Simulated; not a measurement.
# Cd2TeSe: where the electrons are, part 2 of 2

For Cd2TeSe at its listed geometry, this session asks how the density differs from that of free atoms, which states sit where, how the density follows a moved atom, where an added electron goes, how compression changes the bonding charge and how the functional moves the density.

DFT r2SCAN, scalar-relativistic, plane waves, PAW. Earlier steps stand in the parts before.

## Step 7: The cell at 94 % of its volume

Fractional coordinates and the k mesh are kept.

File input.yaml:

```yaml
crystal:
  lattice:
    - [2.2013616404, 1.2709567357, 7.1822009033]
    - [-2.2013616404, 1.2709567357, 7.1822009033]
    - [0.0, -2.5419134713, 7.1822009033]
  atoms:
    - { symbol: Cd, position: [0.00503637, 0.00503637, 0.00503637] }
    - { symbol: Cd, position: [0.49501963, 0.49501963, 0.49501963] }
    - { symbol: Te, position: [0.62402927, 0.62402927, 0.62402927] }
    - { symbol: Se, position: [0.12591573, 0.12591573, 0.12591573] }
basis:
  ecutwfc: 500
  fft_grid_basis: typed
kpoints:
  mp_grid: { grid: [9, 9, 9] }
hamiltonian:
  xc: r2scan
scf:
  occupations: { method: gaussian, width: 0.05 }
output:
  forces: true
  stress: true
  eigenvalues: true
  bader: true
  write_density: true
  volumetric_format: npy
  elf: true
```

Run with:

```bash
> dft run input.yaml --threads 1 --pin off --max-ram 2560MiB --backend cpu --events-out ev --progress --plain --runs-dir out
```

Output, cut to the lines that bear on the results:

```text
Warning: RAYON_NUM_THREADS=1 ignored (pool sized by the plan → 1); use --threads N
[...]
Pseudopotentials: kind: paw
Pseudopotential: Cd, paw, valence charge 20, recommended cutoff 500 eV (meta_gga), Cd.paw
Pseudopotential: Te, paw, valence charge 16, recommended cutoff 500 eV (meta_gga), Te.paw
Pseudopotential: Se, paw, valence charge 16, recommended cutoff 500 eV (meta_gga), Se.paw
Functional definition: r2SCAN
[...]
Crystal: 4 atoms, lattice volume = 120.568 Å³
Basis set: ecut = 500 eV, 3009 PW (Γ), exchange–correlation on 240×240×240 points (64 copies of the dense FFT grid, shifted against one another)
Bands: 44, of which v1, the nominal top of the filled ones, is band 36 counted from 1 (35 counted from 0)
Symmetry: 6 space group operations
Space group: R3m (ITA 160), of the structure as read, at distance tolerance 4.9e-5 Å
k-points: 85 of 729 (time reversal used)
[...]
SCF converged after 7 iterations
Free energy (F): -29011.831627 eV
[...]
E sigma→0 (E₀):  -29011.831627 eV
Fermi energy:    8.245834 eV
[...]
--- Forces (eV/Å), atoms counted from 1 ---
  atom   1  Cd     0.00000000     0.00000000     0.05766782
  atom   2  Cd     0.00000000    -0.00000000    -0.05190466
  atom   3  Te    -0.00000000    -0.00000000    -0.06848037
  atom   4  Se    -0.00000000     0.00000000     0.06270998
[...]
--- Stress (GPa, compression-positive) ---
        3.037688       0.000000       0.000000
        0.000000       3.037688       0.000000
        0.000000       0.000000       3.119463
  P = ⅓ Tr σ = 3.0649 GPa (30.649 kbar)
--- Band table (eV; the first three rows and the last of 85) ---
[...]
--- Bader charges: 4 sites ---
  site symbol  charge [e]  shift [e]
     0     Cd      0.6254     0.0027
     1     Cd      0.7751     0.0025
     2     Te     -0.5911     0.0023
     3     Se     -0.8094     0.0029
  estimated error of the sums over rays = 3.7e-4 e
```

Run time: 80 s. Hardware: 1 thread of Intel Xeon 6975P-C (Granite Rapids), shared host; peak memory 1.5 GiB.

Deformation density at this volume.

Deformation density in a lattice plane of the grid's cell (edges 7.62 and 7.62 Å, at 0.005 of the third edge), which holds Cd.

Ten even steps from '0' (-175.80 × 10⁻³ e/Å³) to '9' (79.77 × 10⁻³ e/Å³):
```
746646777677776666666656
577765677777776666666665
555665566777776666666666
665555556666666666666666
666655566666666666666666
666666666666666666666666
666667777766666666666666
666666777777666666666666
666666677777766666667777
776666666777776666667777
777666666667777666667777
777776666666777766667777
677877666666677776666776
666788766666677776656677
876678876666667776555568
897667887766666776555556
689866788776666666655665
658996668877666666655777
675798766777666666665573
047578876777766666666566
```
Columns run along the first of these edges and rows up along the second, over one cell in 24 and 20 even steps from the bottom left corner. Atoms in the plane (fractional): Cd at (0.01, 0.01).

*What does the deformation density say about the bonding?*

Cd–Se (2.60 Å): Δρ is +0.06 e/Å³ at the midpoint.
Cd–Te (2.74 Å): Δρ is +0.07 e/Å³ at the midpoint, with a peak of 0.08 e/Å³ 1.2 Å from Te: a build-up of bond charge, the mark of a shared pair.
Cd–Se (2.66 Å): Δρ is +0.06 e/Å³ at the midpoint.
Outside the cores the largest gain is 0.1 e/Å³, 1.0 Å from a Se nucleus, and the largest loss 0.06 e/Å³, at the edge of the Cd core regions.
In all about 0.22 e an atom is rearranged against the free atoms.
Bader charges: Cd +0.62 to +0.78, Te −0.59 and Se −0.81 e.

*Metal or insulator at this level?*

It is gapped, with a Kohn–Sham gap of 0.77 eV on the k-point mesh.

## Step 8: The same cell with PBEsol

File input.yaml:

```yaml
crystal:
  lattice:
    - [2.2472364816, 1.2974425876, 7.3318729608]
    - [-2.2472364816, 1.2974425876, 7.3318729608]
    - [0.0, -2.5948851752, 7.3318729608]
  atoms:
    - { symbol: Cd, position: [0.00503637, 0.00503637, 0.00503637] }
    - { symbol: Cd, position: [0.49501963, 0.49501963, 0.49501963] }
    - { symbol: Te, position: [0.62402927, 0.62402927, 0.62402927] }
    - { symbol: Se, position: [0.12591573, 0.12591573, 0.12591573] }
basis:
  ecutwfc: 420
  fft_grid_basis: typed
kpoints:
  mp_grid: { grid: [9, 9, 9] }
hamiltonian:
  xc: pbesol
scf:
  occupations: { method: gaussian, width: 0.05 }
output:
  forces: true
  stress: true
  eigenvalues: true
  bader: true
  write_density: true
  volumetric_format: npy
```

Run with:

```bash
> dft run input.yaml --threads 1 --pin off --max-ram 2560MiB --backend cpu --events-out ev --progress --plain --runs-dir out
```

Output, cut to the lines that bear on the results:

```text
Warning: RAYON_NUM_THREADS=1 ignored (pool sized by the plan → 1); use --threads N
[...]
Pseudopotentials: kind: paw
Pseudopotential: Cd, paw, valence charge 20, recommended cutoff 420 eV (normal), Cd.paw
Pseudopotential: Te, paw, valence charge 16, recommended cutoff 420 eV (normal), Te.paw
Pseudopotential: Se, paw, valence charge 16, recommended cutoff 420 eV (normal), Se.paw
Functional definition: PBEsol
[...]
Crystal: 4 atoms, lattice volume = 128.264 Å³
Basis set: ecut = 420 eV, 2479 PW (Γ), exchange–correlation on 108×108×108 points (8 copies of the dense FFT grid, shifted against one another)
Bands: 44, of which v1, the nominal top of the filled ones, is band 36 counted from 1 (35 counted from 0)
Symmetry: 6 space group operations
Space group: R3m (ITA 160), of the structure as read, at distance tolerance 5.0e-5 Å
k-points: 85 of 729 (time reversal used)
[...]
SCF converged after 8 iterations
Free energy (F): -28695.664421 eV
[...]
E sigma→0 (E₀):  -28695.664402 eV
Entropy (-TS):   -0.000039 eV (-0.010 meV/atom)
Fermi energy:    7.146965 eV
[...]
--- Forces (eV/Å), atoms counted from 1 ---
  atom   1  Cd     0.00000000     0.00000000     0.01228442
  atom   2  Cd     0.00000000     0.00000000     0.00413603
  atom   3  Te     0.00000000    -0.00000000     0.01224084
  atom   4  Se     0.00000000    -0.00000000    -0.02866672
[...]
--- Stress (GPa, compression-positive) ---
       -1.343984       0.000000       0.000000
        0.000000      -1.343984       0.000000
        0.000000       0.000000      -1.349261
  P = ⅓ Tr σ = -1.3457 GPa (-13.457 kbar)
--- Band table (eV; the first three rows and the last of 85) ---
[...]
--- Bader charges: 4 sites ---
  site symbol  charge [e]  shift [e]
     0     Cd      0.5171     0.0014
     1     Cd      0.6553     0.0014
     2     Te     -0.4821     0.0010
     3     Se     -0.6902     0.0018
  estimated error of the sums over rays = 3.3e-4 e
```

It took 48 s on 1 thread of Intel Xeon 6975P-C (Granite Rapids), shared host; peak memory 0.71 GiB.

Density with PBEsol less that of the base run, valid outside the PAW spheres.

The difference in a lattice plane of the grid's cell (edges 7.78 and 7.78 Å, at 0.005 of the third edge), which holds Cd.

Ten even steps from ' ' (-33.78 × 10⁻³ e/Å³) to '@' (58.96 × 10⁻³ e/Å³):
```
  ==::  ====----::::::--------------------====::
--      ::====------------------------------====
====::....======------------------------------==
--================------------------------------
----==============------------------------------
--------==========------------------------------
------------------------------------------------
------------------------------------------------
------------------------------------------------
------------------------------------------------
----------------------------------------------::
::::::--------------------------------------::::
::::::::--------------------------======------::
::------::::----------------------========----::
::::--==--::::--------------------============--
--::--====--::::------------------======----====
==--::::--==--::::----------------======::  ..--
..====::::--==--::::----------------====--      
--  ====--::------::::----------------====::  **
@@++  ====--::::::::::------------------====....
```
Columns run along the first of these edges and rows up along the second, over one cell in 24 and 20 even steps from the bottom left corner. Atoms in the plane (fractional): Cd at (0.01, 0.01).

*How does the change of level move the electrons?*

- PBEsol has more density at the edge of the Cd core regions (up to 0.01 e/Å³) and less at the edge of the Se core regions (by 0.01 e/Å³).
- Bader charges are Cd +0.65 to +0.79, Te −0.61 and Se −0.82 e with r2SCAN and Cd +0.52 to +0.66, Te −0.48 and Se −0.69 e with PBEsol.
- The gap on the mesh is 0.66 eV with r2SCAN and 0.11 eV with PBEsol.

## Step 9: Results

What follows sums up all 2 parts.

```
                          quantity                                                                value
                   gap on the mesh                                                              0.66 eV
                          pressure                                                             -0.1 GPa
                     Bader charges                              Cd +0.65 to +0.79, Te -0.61, Se -0.82 e
       the top of the valence band                                        Te 5p (80 %) and Se 4p (15 %)
 the bottom of the conduction band                                        Cd 5s (65 %) and Se 4s (15 %)
stiffness against the shift of Te3                                                            6.9 eV/Å²
                    at 94 % volume  3.1 GPa, gap 0.77 eV, Bader Cd +0.62 to +0.78, Te -0.59, Se -0.81 e
                       with PBEsol                             gap 0.11 eV, -1.3 GPa, 48 s against 82 s
```

In words: In space (atomic cells sized by Bader volumes, not orbital character) the change of density that the added electron brings, screening included, divides as Cd about 45 %, Se about 30 % and Te about 25 %; this need not match the band edge's orbital character. Cd–Se goes from 2.66 to 2.60 Å with the volume, and the deformation density at its midpoint stays at +0.06 e/Å³. PBEsol has more density at the edge of the Cd core regions (up to 0.01 e/Å³) and less at the edge of the Se core regions (by 0.01 e/Å³). Spin-orbit coupling is left out, which matters for the bands of Te.

The gaps are Kohn-Sham values of a semilocal functional, not quasiparticle or optical gaps. Such gaps usually fall short of the measured ones; spin-orbit coupling, left out here, narrows gaps with Te, so the two errors partly cancel.
